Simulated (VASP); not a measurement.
CaTl:

```
CELL_PARAMETERS angstrom
3.84700 0.00000 0.00000
0.00000 3.84700 0.00000
0.00000 0.00000 3.84700
ATOMIC_POSITIONS crystal
Tl 0.50000 0.50000 0.50000
Ca 0.00000 0.00000 0.00000
```

| Quantity | Value |
| --- | --- |
| Program | VASP 6.6.1 |
| Task | single point |
| Functional | PBE |
| Potentials or basis | VASP PAW PBE potentials, release 64 (Tl_d, Ca_sv) |
| Cutoff | 520 eV |
| k mesh | 7 × 7 × 7 |
| Occupations | fermi-dirac, width 0.05 eV |
| Spin | no spin polarisation |

On this cell: pressure 1.2 GPa; largest force zero by symmetry; band gap on the k mesh none (metal or under the smearing width).

The same run follows on a disturbed copy (atoms moved at random, drawn with an rms of 0.05 Å):

```
Tl Ca
1.0
     3.84700    0.00000    0.00000
     0.00000    3.84700    0.00000
     0.00000    0.00000    3.84700
Tl Ca
1 1
Direct
  0.49255 0.49695 0.50863
  0.98767 0.99643 0.01478
```

Problem. What does the disturbed cell give?

Solution. The energy (extrapolated to zero smearing) moves by +0.5 meV/atom; pressure 1.2 GPa; largest force 0.068 eV/Å; band gap on the k mesh none (metal or under the smearing width).

Forces in eV/Å, atoms in the order of the input:
```
Tl  -0.042 -0.005  0.053
Ca   0.042  0.005 -0.053
```

Of two timed runs behind this (PBE single point; inputs of 2 atoms), the shorter needed 12 s of wall time and the longer 78 s, on one MPI rank of Intel Xeon Platinum 8559C (Emerald Rapids). Launch command: `mpirun -np 1 vasp_std > vasp.out`. The hosts were shared with other jobs.
